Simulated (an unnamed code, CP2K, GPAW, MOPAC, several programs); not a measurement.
# Many methods on one cell: CaAlSiH (P3m1)

A 4-atom cell of CaAlSiH (P3m1) from a materials database, relaxed with r2SCAN in the unnamed code, was computed with several methods. Space group P3m1 (No. 156), trigonal; conventional cell a = 4.128 Å, c = 4.724 Å, 17.43 Å³ an atom. Around Ca lie 3 H at 2.42 Å and 6 Si at 3.14–3.58 Å; around Al lie 1 H at 1.73 Å and 3 Si at 2.44 Å; around Si lie 3 Al at 2.44 Å and 6 Ca at 3.14–3.58 Å; around H lie 1 Al at 1.73 Å and 3 Ca at 2.42 Å. No spin polarisation and no zero-point or thermal motion.

```cif
data_structure
_symmetry_space_group_name_H-M 'P3m1'
_symmetry_Int_Tables_number 156
_cell_length_a 4.1278
_cell_length_b 4.1278
_cell_length_c 4.7242
_cell_angle_alpha 90.000
_cell_angle_beta 90.000
_cell_angle_gamma 120.000
_cell_volume 69.71
loop_
_atom_site_label
_atom_site_type_symbol
_atom_site_symmetry_multiplicity
_atom_site_Wyckoff_symbol
_atom_site_fract_x
_atom_site_fract_y
_atom_site_fract_z
_atom_site_occupancy
Ca1 Ca 1 a 0.00000 0.00000 0.99794 1
Al1 Al 1 c 0.66667 0.33333 0.45568 1
Si1 Si 1 b 0.33333 0.66667 0.56421 1
H1 H 1 c 0.66667 0.33333 0.08887 1
```

Gaps and times are for a single point on this cell; volume and bulk modulus come from each method's own relaxation or energy curve at fixed shape, which is too stiff where a cell has free coordinates or axes. Times are rough, from shared hosts (Arm Neoverse V1), and each method has its own mesh and cell size. A dagger marks a closed or tiny gap in a crystal that DFT finds insulating: a failure of the method or a wrong SCF state. A double dagger marks a value from a curve with shape and coordinates held. A star marks a curve whose lowest point is an end point. PM7 (MOPAC) treats a cluster of cells at its zone centre, which samples few k points: where these miss a band edge, the gap comes out too large for that reason alone. Gaps from k meshes are read at a limited set of points (mesh, symmetry points, PBE's band edges), so each method's own least gap may be somewhat smaller. xTB and the PM methods were fitted mostly to molecules, and can miss a solid's gap by electronvolts. Minimal bases can be far off for gaps. GLLB-SC's gap includes the derivative discontinuity. d marks a direct gap, i an indirect one (no mark: not told apart), a dash a value that wasn't computed or didn't pass its checks.

```tsv
method	kind	gap (eV)	own volume (Å³/atom)	bulk modulus (GPa)	atoms computed	processor time
light PBE (260 eV and a coarse mesh)	light plane-wave	0.40 i	17.61‡	66‡	4	1.6 s
PBE/SZV (CP2K)	small basis	overlap 0.08†	18.99*‡	62*‡	4	–
PBE	semilocal	0.39 i	17.44	64‡	4	13 s
PBE/DZVP (CP2K)	small basis	0.31 i	17.56‡	64‡	4	–
r2SCAN	semilocal	0.63 i	17.43	68‡	4	33 s
GLLB-SC (GPAW)	model potential	1.27	–	–	4	–
PM7 (MOPAC)	semi-empirical	4.01	–	–	72	–
PBE/single zeta (GPAW)	small basis	0.67 i	–	–	4	–
```

Against r2SCAN (0.63 eV) and with closed or daggered gaps left aside, the nearest gap at the points sampled is that of PBE/single zeta (GPAW) (+0.04 eV) and the farthest that of PM7 (MOPAC) (+3.38 eV). r2SCAN is only a yardstick of convenience: semilocal gaps usually lie below measured ones, which GLLB-SC and hybrids aim to mend.

Volumes against r2SCAN's: PBE +0.1 %.

Runs without a result: GFN1-xTB (tblite) (single point), GFN2-xTB (tblite) (single point).
